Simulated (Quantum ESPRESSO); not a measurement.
Crystal: InRh.

```
In Rh
1.0
     3.19600    0.00000    0.00000
     0.00000    3.19600    0.00000
     0.00000    0.00000    3.19600
In Rh
1 1
Direct
  0.50000 0.50000 0.50000
  0.00000 0.00000 0.00000
```

* Program: Quantum ESPRESSO 7.5
* Task: phonons
* Functional: PBE
* Dispersion: D2
* Potentials or basis: PseudoDojo 0.4.1 SR PBE standard
* Cutoff: 1197 eV
* Density cutoff: 4789 eV
* k mesh: 8 × 8 × 8, shifted
* Occupations: methfessel-paxton, width 0.2 eV
* Spin: no spin polarisation
* Mixing beta: 0.5
* Most SCF iterations: 120
* SCF threshold: 4e-10 Ry

The cell and the atoms were relaxed first, to 16.89 Å³/atom (a = 3.233 Å, b = 3.233 Å, c = 3.233 Å, α = 90.00°, β = 90.00°, γ = 90.00°), and the response was taken there.

At Γ the optical frequencies are 152 152 152 cm⁻¹, at a pressure of 0.1 GPa.

Problem. How do the modes respond when the cell is scaled evenly, at fixed shape?

Solution. The highest mode has a Grüneisen parameter of 3.42 and moves by +3.7 cm⁻¹ per GPa. None of the listed modes softens on compression. The pressures give a bulk modulus of about 139 GPa.

Frequencies at 99 % and 101 % of the volume (pressures 1.5 and -1.3 GPa), ions relaxed:
| mode | 99 % (cm⁻¹) | 101 % (cm⁻¹) | Grüneisen parameter |
| --- | --- | --- | --- |
| 4 | 157.3 | 146.9 | 3.42 |
| 5 | 157.3 | 146.9 | 3.42 |
| 6 | 157.3 | 146.9 | 3.42 |

Modes are matched by their order; those that don't vary smoothly over the three volumes are left out.

Caveat: the mesh is thin for the phonons of a metal; pairwise dispersion overbinds metals, which lowers pressure and volume.

A run of the PBE+D2 phonon calculation behind this took 22 min of wall time on one thread of Arm Neoverse V1. The host was shared, so the time is rough.
